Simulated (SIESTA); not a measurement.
NaHF2:

```
CELL_PARAMETERS angstrom
1.73700 1.00286 4.58333
-1.73700 1.00286 4.58333
0.00000 -2.00571 4.58333
ATOMIC_POSITIONS crystal
Na 0.00000 0.00000 0.00000
F 0.58240 0.58240 0.58240
F 0.41760 0.41760 0.41760
H 0.50000 0.50000 0.50000
```

| Item | Value |
| --- | --- |
| Program | SIESTA 5.4.2 |
| Task | single point |
| Functional | PBE |
| Potentials or basis | PseudoDojo 0.4 standard (PBE files) |
| Basis | DZP (energy shift 0.003 Ry; two zetas on semicore shells) |
| Grid cutoff | 800 Ry |
| Energy shift | 0.003 Ry |
| k mesh | 9 × 9 × 9 |
| Occupations | fermi-dirac, width 0.05 eV |
| Spin | no spin polarisation |

On this cell: pressure 2.2 GPa; largest force 0.537 eV/Å; band gap on the k mesh 6.94 eV, indirect (least direct gap 7.14 eV).

The same run follows on a disturbed copy (atoms moved at random, drawn with an rms of 0.05 Å):

```
Na F H
1.0
     1.73700    1.00286    4.58333
    -1.73700    1.00286    4.58333
     0.00000   -2.00571    4.58333
Na F H
1 2 1
Cartesian
  -0.0688 -0.0082 0.0030
  0.0229 -0.0168 8.0116
  -0.0322 -0.0112 5.7624
  -0.0028 -0.0129 6.8940
```

What does the disturbed cell give?

The energy moves by +4.9 meV/atom; pressure 2.8 GPa; largest force 0.835 eV/Å; band gap on the k mesh 6.93 eV, indirect (least direct gap 7.13 eV).

Forces on the atoms (eV/Å):
```
Na   0.197 -0.032  0.060
F   -0.128  0.036  0.824
F   -0.054  0.000 -0.766
H   -0.016 -0.004 -0.131
```

Stress tensor (GPa, compression positive):
```
 1.29 -0.24  0.53
-0.24  1.14 -0.17
 0.53 -0.17  5.84
```

Caveats: an odd mesh through Γ misses points on the zone boundary, where band edges often lie; the basis of atomic orbitals isn't converged, which shifts pressures, moduli and gaps.

Of two timed runs behind this (PBE single point; inputs of 4 atoms), the shorter took 96 s of wall time and the longer 1.7 min, on one thread of Arm Neoverse V1. Launch command: `siesta < NaHF2.fdf > NaHF2.out 2>&1`. The hosts were shared with other jobs.
